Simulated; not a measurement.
Write the native input for the program that does the following.

```
Task                : relaxation of cell and atoms
Functional          : PBEsol
Potentials or basis : built-in PAW
Cutoff              : 420 eV (not typed: the program's choice for these potentials)
k mesh              : 6 × 6 × 5
Occupations         : fermi-dirac, width 0.05 eV
Spin                : no spin polarisation
```

The system is SiO2.

```
Si O
1.0
     4.91497    0.00000    0.00000
    -2.45748    4.25649    0.00000
     0.00000    0.00000    5.43130
Si O
3 6
Direct
  0.46891 0.00000 0.33333
  0.00000 0.46891 0.66667
  0.53109 0.53109 0.00000
  0.85583 0.58661 0.88178
  0.73078 0.14417 0.54844
  0.41339 0.26922 0.21511
  0.14417 0.73078 0.45156
  0.58661 0.85583 0.11822
  0.26922 0.41339 0.78489
```

The cell comes from a database or a generator and needn't be the stable form of this composition.

One way to write it, as run:

input.yaml

```yaml
crystal:
  lattice:
    - [4.9149661767, 0.0, 0.0]
    - [-2.4574830884, 4.2564855678, 0.0]
    - [0.0, 0.0, 5.43130114]
  atoms:
    - { symbol: Si, position: [0.46891141, 0.0, 0.3333333333] }
    - { symbol: Si, position: [0.0, 0.46891141, 0.6666666667] }
    - { symbol: Si, position: [0.53108859, 0.53108859, 0.0] }
    - { symbol: O, position: [0.85582882, 0.58660571, 0.8817756867] }
    - { symbol: O, position: [0.73077689, 0.14417118, 0.5484423533] }
    - { symbol: O, position: [0.41339429, 0.26922311, 0.21510902] }
    - { symbol: O, position: [0.14417118, 0.73077689, 0.4515576467] }
    - { symbol: O, position: [0.58660571, 0.85582882, 0.1182243133] }
    - { symbol: O, position: [0.26922311, 0.41339429, 0.78489098] }
hamiltonian:
  xc: pbesol
  pseudopotentials: { kind: paw }
kpoints:
  mp_grid: { grid: [6, 6, 5] }
scf:
  occupations: { method: fermi_dirac, width: 0.05 }
output:
  forces: true
  stress: true
  eigenvalues: true
  write_density: true
  write_potential: true
  elf: true
  volumetric_format: npy
relax:
  f_tol: 0.01
  max_steps: 40
  cell: { stress_tol: 0.05 }
```

Potentials or basis: built-in PAW.

Launch:

```sh
$ dft run input.yaml --threads 4 --pin off --max-ram 11264MiB --backend cpu --events-out ev --progress --plain --runs-dir out
```

It gave:

The relaxed volume is 12.82 Å³/atom. The relaxed cell is a = 4.948 Å, b = 4.948 Å, c = 5.441 Å, α = 90.00°, β = 90.00°, γ = 120.00°, the space group after relaxing (to 0.05 Å) is P3_121 (No. 152) and the energy gained by relaxing is 1.5 meV/atom. The ionic steps are 7 and the pressure after relaxing is 0.0 GPa. The band gap on the k mesh is 5.72 eV, indirect (least direct gap 6.03 eV).

Caveat: odd divisions of the mesh miss points on the zone boundary, where band edges often lie, so the gap on the mesh can be too wide; the plane-wave basis is chosen anew once the cell has moved, so the energies of steps on either side of that aren't comparable; the pressure holds a Pulay correction of +0.6 GPa for the finite cutoff; the PAW data sets come from PBE, with cores solved anew for the run's functional, which leaves a small shift of forces and pressure.

Run time: 19 s on 4 threads of Arm Neoverse V2 (shared host), peak memory 0.42 GiB.
